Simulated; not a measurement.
**Ni3Sn: how settings move the results**

One table from this session's results is given with a row withheld; the runs are named, their logs left out.

Method: DFT PBE, scalar-relativistic, plane waves, PAW.

4 further runs of the same task are left out: 3 for a known fault of the program, 1 set aside as unsound or not needed. Runs told in other sessions of the task aren't counted.

### The structure to begin with

Symmetry: Pmmn, No. 59, orthorhombic system. Conventional cell: a = 4.225 Å, b = 5.278 Å, c = 4.497 Å, α = 90.00°, β = 90.00°, γ = 90.00°. Ni (site symmetry m) is surrounded by 8 Ni at 2.51 to 2.72 Å and 4 Sn at 2.60 to 2.61 Å. Ni (site symmetry mm2) is surrounded by 8 Ni at 2.51 to 2.72 Å and 4 Sn at 2.64 to 2.68 Å. Sn (site symmetry mm2) has 12 Ni at 2.60 to 2.68 Å in its first shell of neighbours.

As a file:

```cif
data_structure
_symmetry_space_group_name_H-M 'P 1'
_symmetry_Int_Tables_number 1
_cell_length_a 4.2247
_cell_length_b 5.2782
_cell_length_c 4.4974
_cell_angle_alpha 90.000
_cell_angle_beta 90.000
_cell_angle_gamma 90.000
_cell_volume 100.29
loop_
_atom_site_label
_atom_site_type_symbol
_atom_site_fract_x
_atom_site_fract_y
_atom_site_fract_z
_atom_site_occupancy
Ni1 Ni 0.50000 0.74815 0.83105 1
Ni2 Ni 0.50000 0.25185 0.83105 1
Ni3 Ni 0.00000 0.75185 0.16895 1
Ni4 Ni 0.00000 0.24815 0.16895 1
Ni5 Ni 0.00000 0.50000 0.69570 1
Ni6 Ni 0.50000 0.00000 0.30430 1
Sn1 Sn 0.50000 0.50000 0.32969 1
Sn2 Sn 0.00000 0.00000 0.67031 1
```

The structure comes from the Materials Project (structure only); it is used as listed.

### The base run, which the others are set against

input.yaml reads:

```yaml
crystal:
  lattice:
    - [4.22470335, 0.0, 0.0]
    - [0.0, 5.27822197, 0.0]
    - [0.0, 0.0, 4.4973683]
  atoms:
    - { symbol: Ni, position: [0.5, 0.74814595, 0.83104506] }
    - { symbol: Ni, position: [0.5, 0.25185405, 0.83104506] }
    - { symbol: Ni, position: [0.0, 0.75185405, 0.16895494] }
    - { symbol: Ni, position: [0.0, 0.24814595, 0.16895494] }
    - { symbol: Ni, position: [0.0, 0.5, 0.69570259] }
    - { symbol: Ni, position: [0.5, 0.0, 0.30429741] }
    - { symbol: Sn, position: [0.5, 0.5, 0.32969023] }
    - { symbol: Sn, position: [0.0, 0.0, 0.67030977] }
basis:
  ecutwfc: 420
kpoints:
  mp_grid: { grid: [8, 8, 8] }
hamiltonian:
  xc: pbe
scf:
  occupations: { method: gaussian, width: 0.1 }
output:
  forces: true
  stress: true
  eigenvalues: true
  populations: true
  write_density: true
  write_potential: true
  elf: true
  volumetric_format: npy
```

Its results, from an earlier run: -5886.0005 eV/atom at zero smearing, pressure 6.73 GPa, largest force 0.035 eV/Å, no gap on the mesh, in 7 SCF cycles and 69 s.

The first run:

input.yaml reads:

```yaml
crystal:
  lattice:
    - [4.22470335, 0.0, 0.0]
    - [0.0, 5.27822197, 0.0]
    - [0.0, 0.0, 4.4973683]
  atoms:
    - { symbol: Ni, position: [0.5, 0.74814595, 0.83104506] }
    - { symbol: Ni, position: [0.5, 0.25185405, 0.83104506] }
    - { symbol: Ni, position: [0.0, 0.75185405, 0.16895494] }
    - { symbol: Ni, position: [0.0, 0.24814595, 0.16895494] }
    - { symbol: Ni, position: [0.0, 0.5, 0.69570259] }
    - { symbol: Ni, position: [0.5, 0.0, 0.30429741] }
    - { symbol: Sn, position: [0.5, 0.5, 0.32969023] }
    - { symbol: Sn, position: [0.0, 0.0, 0.67030977] }
basis:
  ecutwfc: 420
kpoints:
  mp_grid: { grid: [1, 1, 1] }
hamiltonian:
  xc: pbe
scf:
  occupations: { method: gaussian, width: 0.1 }
output:
  forces: true
  stress: true
  eigenvalues: true
```

Run with:

```
$ dft run input.yaml --threads 2 --pin off --max-ram 5120MiB --backend cpu --events-out ev --progress --plain --runs-dir out
```

Among the steps run: K-point mesh: 1×1×1; K-point mesh: 2×1×2; K-point mesh: 2×2×2; K-point mesh set to 4×2×2; K-point mesh set to 4×4×4; K-point mesh set to 6×4×6; K-point mesh: 6×6×6; K-point mesh: 8×6×8; K-point mesh set to 10×8×10; K-point mesh set to 12×10×10; K-point mesh: 12×10×12.

One table of the session follows, with a row left open; its other results are not shown here.

```
    mesh  ΔE (meV/atom)  pressure (GPa)  largest change of a force component (eV/Å)
   1×1×1            475            9.08                                       0.464
   2×1×2            307            9.81                                       0.285
   2×2×2           16.2            6.39                                       0.073
   4×2×2              ?               ?                                           ?
   4×4×4          -1.99            6.66                                       0.026
   6×4×6           0.05            6.73                                       0.009
   6×6×6           0.44            6.73                                       0.003
   8×6×8          -0.16            6.72                                       0.005
   8×8×8          -0.15            6.73                                       0.005
 10×8×10          -0.02            6.73                                       0.003
12×10×10          -0.08            6.73                                       0.004
12×10×12           0.00            6.73                                       0.000
```

Estimate the missing values for 4×2×2.

**Answer.** ΔE (meV/atom): 5.77; pressure (GPa): 6.32; largest change of a force component (eV/Å): 0.106. In the column «ΔE (meV/atom)» it lies between 6×6×6 (0.44) and 2×2×2 (16.2).

To keep in mind: The error changes sign along the series, since a k mesh isn't variational, and a metal needs dense meshes to resolve its Fermi surface. The final runs have no spin polarisation, so a magnetic state may lie lower.

Time and hardware: 12 of the runs behind this (PBE single point; inputs of 8 atoms) needed 1.3 s to 1.9 min of wall time each (median 24 s), on 2 threads of Intel Xeon at 2.5 GHz (Skylake/Cascade Lake) or Intel Xeon at 2.7 GHz. The hosts were shared, and the program was a development build.
